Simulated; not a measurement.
# How much does the functional matter for the cell of CuTe?

The starting cell is an entry of the Crystallography Open Database (2001):

```
Cu Te
1.0
     3.15500    0.00000    0.00000
     0.00000    4.09200    0.00000
     0.00000    0.00000    6.95600
Cu Te
2 2
Direct
  0.00000 0.50000 0.45270
  0.50000 0.00000 0.54730
  0.00000 0.00000 0.22130
  0.50000 0.50000 0.77870
```

Atoms and cell were relaxed at zero pressure with plane-wave PAW DFT (one set of PAW datasets, made under PBE, for all functionals; 420 eV, r2SCAN 500 eV; 10×8×5 Γ-centred mesh, fermi-dirac occupations of width 0.100 eV; no spin polarisation, no spin-orbit coupling, no dispersion correction), keeping the symmetry (Pmmn, No. 59).

**Question.** How do the functionals compare with each other and with the entry?

**Answer.** The relaxed conventional cells:

| functional | a (Å) | b (Å) | c (Å) | volume (Å³/atom) | formation energy (eV/atom) |
| --- | --- | --- | --- | --- | --- |
| LDA | 3.186 | 3.886 | 6.860 | 21.24 | -0.033 |
| PBEsol | 3.204 | 3.946 | 6.984 | 22.08 | -0.046 |
| PBE | 3.279 | 4.019 | 7.678 | 25.29 | -0.060 |
| r2SCAN | 3.284 | 3.990 | 7.313 | 23.96 | -0.077 |
| the entry | 3.155 | 4.092 | 6.956 | 22.45 | – |

LDA gives the smallest volume and PBE the largest, 19.1 % more, the usual order, since LDA overbinds and PBE's gradient terms loosen the lattice. Against the entry's volume: LDA -5.4 %, PBEsol -1.7 %, PBE +12.7 %, r2SCAN +6.7 %; PBEsol comes nearest. The axis c stretches most from LDA to PBE (11.9 %), the mark of a weakly bound direction, where the missing dispersion matters. The formation energies span 0.04 eV an atom, lowest under r2SCAN.

Caveats: each relaxation keeps the start's symmetry, so a distorted cell may lie lower; computed cells are at 0 K with fixed nuclei, while the entry holds thermal expansion, often some tenths of a per cent in volume and more in soft crystals; no spin-orbit coupling, which moves formation energies of heavy elements; without dispersion the spacing of weakly bound layers is ill defined; formation energies are at zero smearing against the elements' usual phases under the same functional, gases as free molecules, uncorrected.

Time and hardware: 5 timed runs behind this (inputs of 4 atoms) needed 58 s to 2.6 min of wall time each (median 67 s), on 2 threads of Intel Xeon Platinum 8259CL (Skylake/Cascade Lake). Launch command: `dft run input.yaml --threads 2 --pin off --max-ram 5632MiB --backend cpu --events-out ev --progress --plain --runs-dir out`. The hosts were shared, and the program was a development build.
